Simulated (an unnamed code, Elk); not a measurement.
Bands of AgCl

```
Ag Cl
1.0
     1.87091   -5.55660    0.00000
     1.87091    5.55660    0.00000
     0.00000    0.00000    3.92404
Ag Cl
2 2
Cartesian
  1.8709 1.1496 2.9430
  1.8709 -1.1496 0.9810
  1.8709 -4.0613 0.9810
  1.8709 4.0613 2.9430
```

Atoms are numbered in the order listed.

The cell is the one relaxed in the Materials Project (mp-570858), not relaxed further here; entries there can be hypothetical.

These are results of DFT, PBE, all-electron APW+lo, Dirac cores, scalar-relativistic bands with second-variational spin-orbit coupling in Elk 11.2.3 with local patches, not measurements.

Sampling and basis: a Γ-centred 8×8×7 k mesh, Fermi–Dirac smearing of 0.0272 eV, R·Kmax = 8 on the mean sphere radius, lmax = 10, no spin polarisation; local orbitals for empty d or f shells were added to the species files; the unnamed code's LAPW agrees with Elk's plain run of this crystal within 0.15 eV in the gap (where the two part, Elk's levels and gaps are left out); second-variational spin–orbit splittings of p shells run somewhat low.

Points in fractions of the reciprocal vectors of this cell: Γ (0, 0, 0), Y (-0.5, 0.5, 0), C0 (-0.278, 0.722, 0), Σ0 (0.278, 0.278, 0), Z (0, 0, 0.5), A0 (0.278, 0.278, 0.5), E0 (-0.278, 0.722, 0.5), T (-0.5, 0.5, 0.5). The path joins them by straight lines in the order Γ–Y–C0–Σ0–Γ–Z–A0–E0–T; legs that retrace an earlier one aren't tabulated. Energies are in eV from the top of the valence band.

**Question.** Metal or insulator at this level of theory?

**Answer.** An insulator or semiconductor: gap 0.44 eV.

**Question.** Tabulate bands 50 to 55, counted from the lowest band of the run, along the path.

**Answer.** 
```json
{"k (1/Å)": "0.00", "point": "Γ", "band 50": "-1.64", "band 51": "-1.48", "band 52": "-1.48", "band 53": "0.44", "band 54": "0.44", "band 55": "3.10"}
{"k (1/Å)": "0.19", "point": "", "band 50": "-1.56", "band 51": "-1.46", "band 52": "-1.46", "band 53": "0.81", "band 54": "0.81", "band 55": "3.18"}
{"k (1/Å)": "0.38", "point": "", "band 50": "-1.54", "band 51": "-1.43", "band 52": "-1.43", "band 53": "1.59", "band 54": "1.59", "band 55": "3.41"}
{"k (1/Å)": "0.57", "point": "Y", "band 50": "-1.64", "band 51": "-1.41", "band 52": "-1.41", "band 53": "2.01", "band 54": "2.01", "band 55": "3.61"}
{"k (1/Å)": "0.75", "point": "", "band 50": "-1.35", "band 51": "-1.06", "band 52": "-1.06", "band 53": "2.19", "band 54": "2.19", "band 55": "3.82"}
{"k (1/Å)": "0.94", "point": "", "band 50": "-0.92", "band 51": "-0.72", "band 52": "-0.72", "band 53": "2.51", "band 54": "2.51", "band 55": "4.37"}
{"k (1/Å)": "1.12", "point": "", "band 50": "-0.49", "band 51": "-0.40", "band 52": "-0.40", "band 53": "2.67", "band 54": "2.67", "band 55": "5.05"}
{"k (1/Å)": "1.31", "point": "C0", "band 50": "-0.10", "band 51": "-0.06", "band 52": "-0.06", "band 53": "2.82", "band 54": "2.82", "band 55": "5.61"}
{"k (1/Å)": "1.51", "point": "", "band 50": "-0.07", "band 51": "-0.02", "band 52": "-0.02", "band 53": "3.02", "band 54": "3.02", "band 55": "5.25"}
{"k (1/Å)": "1.71", "point": "", "band 50": "-0.07", "band 51": "-0.02", "band 52": "-0.02", "band 53": "3.02", "band 54": "3.02", "band 55": "5.25"}
{"k (1/Å)": "1.91", "point": "Σ0", "band 50": "-0.10", "band 51": "-0.06", "band 52": "-0.06", "band 53": "2.82", "band 54": "2.82", "band 55": "5.61"}
{"k (1/Å)": "2.14", "point": "", "band 50": "-0.27", "band 51": "-0.07", "band 52": "-0.07", "band 53": "3.22", "band 54": "3.22", "band 55": "4.68"}
{"k (1/Å)": "2.37", "point": "", "band 50": "-1.01", "band 51": "-0.59", "band 52": "-0.59", "band 53": "2.52", "band 54": "2.52", "band 55": "4.28"}
{"k (1/Å)": "2.61", "point": "", "band 50": "-1.50", "band 51": "-1.28", "band 52": "-1.28", "band 53": "1.20", "band 54": "1.20", "band 55": "3.47"}
{"k (1/Å)": "2.84", "point": "Γ", "band 50": "-1.64", "band 51": "-1.48", "band 52": "-1.48", "band 53": "0.44", "band 54": "0.44", "band 55": "3.10"}
{"k (1/Å)": "3.04", "point": "", "band 50": "-1.62", "band 51": "-1.32", "band 52": "-1.32", "band 53": "1.00", "band 54": "1.00", "band 55": "3.49"}
{"k (1/Å)": "3.24", "point": "", "band 50": "-0.92", "band 51": "-0.86", "band 52": "-0.86", "band 53": "2.09", "band 54": "2.09", "band 55": "4.43"}
{"k (1/Å)": "3.44", "point": "", "band 50": "-0.37", "band 51": "-0.31", "band 52": "-0.31", "band 53": "3.22", "band 54": "3.22", "band 55": "5.25"}
{"k (1/Å)": "3.64", "point": "Z", "band 50": "-0.12", "band 51": "-0.12", "band 52": "-0.12", "band 53": "4.33", "band 54": "4.33", "band 55": "4.33"}
{"k (1/Å)": "3.88", "point": "", "band 50": "-0.44", "band 51": "-0.37", "band 52": "-0.37", "band 53": "4.06", "band 54": "4.06", "band 55": "4.08"}
{"k (1/Å)": "4.11", "point": "", "band 50": "-1.00", "band 51": "-0.90", "band 52": "-0.90", "band 53": "3.33", "band 54": "3.33", "band 55": "3.33"}
{"k (1/Å)": "4.34", "point": "", "band 50": "-1.50", "band 51": "-1.37", "band 52": "-1.37", "band 53": "2.82", "band 54": "2.82", "band 55": "2.82"}
{"k (1/Å)": "4.58", "point": "A0", "band 50": "-1.44", "band 51": "-1.27", "band 52": "-1.27", "band 53": "2.92", "band 54": "2.92", "band 55": "2.93"}
{"k (1/Å)": "4.78", "point": "", "band 50": "-1.49", "band 51": "-1.40", "band 52": "-1.40", "band 53": "2.81", "band 54": "2.81", "band 55": "2.81"}
{"k (1/Å)": "4.97", "point": "", "band 50": "-1.49", "band 51": "-1.40", "band 52": "-1.40", "band 53": "2.81", "band 54": "2.81", "band 55": "2.81"}
{"k (1/Å)": "5.17", "point": "E0", "band 50": "-1.44", "band 51": "-1.27", "band 52": "-1.27", "band 53": "2.92", "band 54": "2.92", "band 55": "2.93"}
{"k (1/Å)": "5.36", "point": "", "band 50": "-1.17", "band 51": "-1.01", "band 52": "-1.01", "band 53": "3.45", "band 54": "3.45", "band 55": "3.47"}
{"k (1/Å)": "5.55", "point": "", "band 50": "-0.90", "band 51": "-0.83", "band 52": "-0.83", "band 53": "4.07", "band 54": "4.07", "band 55": "4.12"}
{"k (1/Å)": "5.73", "point": "", "band 50": "-0.44", "band 51": "-0.43", "band 52": "-0.43", "band 53": "3.90", "band 54": "3.90", "band 55": "3.92"}
{"k (1/Å)": "5.92", "point": "T", "band 50": "-0.16", "band 51": "-0.16", "band 52": "-0.16", "band 53": "3.62", "band 54": "3.62", "band 55": "3.62"}
```

**Question.** What is the character of the state at the top of the valence band on the path?

**Answer.** Ag d 51 %, Cl p 41 % inside the spheres, with 8 % between them (or in higher l).

**Question.** What is the character of the state at the bottom of the conduction band on the path?

**Answer.** Ag s 38 %, Cl s 14 %, Ag d 5 % inside the spheres, with 39 % between them (or in higher l).

Wall-clock times with 4 atoms in the input: unnamed code, 1.8 min on one thread (processor not recorded). The unnamed code was a development build.
